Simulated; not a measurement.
Bulk crystal (Al$_{3}$Ru$_{2}$) after relaxation:

```cif
data_structure
_symmetry_space_group_name_H-M 'I4/mmm'
_symmetry_Int_Tables_number 139
_cell_length_a 3.1016
_cell_length_b 3.1016
_cell_length_c 14.3596
_cell_angle_alpha 90.000
_cell_angle_beta 90.000
_cell_angle_gamma 90.000
_cell_volume 138.13
loop_
_atom_site_label
_atom_site_type_symbol
_atom_site_symmetry_multiplicity
_atom_site_Wyckoff_symbol
_atom_site_fract_x
_atom_site_fract_y
_atom_site_fract_z
_atom_site_occupancy
Al1 Al 2 a 0.00000 0.00000 0.00000 1
Al2 Al 4 e 0.50000 0.50000 0.30611 1
Ru1 Ru 4 e 0.50000 0.50000 0.10599 1
```

Miller indices refer to the conventional cell of I4/mmm (No. 139), a = 3.102 Å, b = 3.102 Å, c = 14.360 Å, α = 90.00°, β = 90.00°, γ = 90.00°.

The (001) slab of 10 planes, 12.7 Å thick with 15 Å of vacuum as cut; outer planes Al (top) and Al (bottom).

Computed with an electronic-structure code, DFT PBE, scalar-relativistic, plane waves, PAW. Plane waves to 420 eV, a k mesh through Γ of 11×11×1 on the computed 10-atom cell and Gaussian smearing (0.10 eV); no spin polarisation. A dipole correction removes the field between periodic images along c.

Results for the relaxed slab:

* Surface energy (mean of both faces): 1.26 J/m²
* Work function: 3.26 eV

Relaxation lowers the energy by 0.049 J/m² a face; the largest move is 0.074 Å.

```tsv
plane (bottom to top)	atoms	spacing to next, bulk (Å)	relaxed (Å)	change (%)
1	Al	1.262	1.177	-6.7
2	Ru	1.522	1.566	+2.9
3	Al	1.522	1.496	-1.7
4	Ru	1.262	1.273	+0.9
5	Al	1.611	1.575	-2.3
6	Al	1.262	1.273	+0.9
7	Ru	1.522	1.496	-1.7
8	Al	1.522	1.566	+2.9
9	Ru	1.262	1.177	-6.7
10	Al
```

Wall times, where recorded: PBE single point (2 runs, 5 to 10 atoms), 27 to 55 s each on one thread; PBE cell relaxation (5 atoms), 54 s on 2 threads; PBE relaxation (10 atoms), 3 min on one thread. They ran on AMD EPYC 7R43 (Zen 3) or Intel Xeon at 2.5 GHz (Skylake/Cascade Lake). This isn't a like-for-like benchmark. The hosts were shared with other jobs. The program was a development build.
